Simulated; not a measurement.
## All-electron card of PbAu2

```xyz
6
Lattice="0.0000 3.9635 3.9635 3.9635 0.0000 3.9635 3.9635 3.9635 0.0000" Properties=species:S:1:pos:R:3 pbc="T T T"
Pb    3.9635    3.9635    3.9635
Pb    5.9452    5.9452    5.9452
Au    0.9909    0.9909    0.9909
Au    0.9909    2.9726    2.9726
Au    2.9726    2.9726    0.9909
Au    2.9726    0.9909    2.9726
```

Atoms are numbered in the order listed.

The cell comes from COD entry 1510457, which wasn't checked; take it as a given geometry. It is an old determination, and later ones may differ.

Spin–orbit coupling is left out, though it moves levels of the heavy atoms by tenths of an eV or more.

Methods: DFT, PBE, all-electron LAPW, scalar-relativistic; DFT, PBE, PAW with the program's default frozen-core files, scalar-relativistic.

For LAPW: a Γ-centred 7×7×7 k mesh, Fermi–Dirac smearing of 0.05 eV, basis error target 1 meV/atom, no spin polarisation. PAW takes a cutoff of 420 eV at this cell. The runs share mesh, smearing and spin set-up. Values come from LAPW unless marked.

```yaml
Bader_charges_from_the_PAW_run: Pb1 +0.58, Au3 -0.29 e
Volume_per_atom: 20.75 Å³
```

Question: Density of states at the Fermi level (0.2 eV bin): what does the calculation give?

Answer: 0.41 states/eV per cell.

Question: Give the computed value. Pressure at this cell.

Answer: 7.34 GPa.

Question: Band gap: what does the calculation give?

Answer: None at this level of theory (metallic, semimetallic, or a small gap that the functional closes).

Question: Give the computed value. Löwdin charges (with 0.52 e of the cell spilling out of the atomic basis, so their sizes and signs hang on that basis).

Answer: Pb1 -0.31, Au3 0.28 e.

Of two timed runs behind this (inputs of 6 atoms), the shorter took 21 s of wall time and the longer 1.7 min, on 2 threads (processor not recorded). The program was a development build.
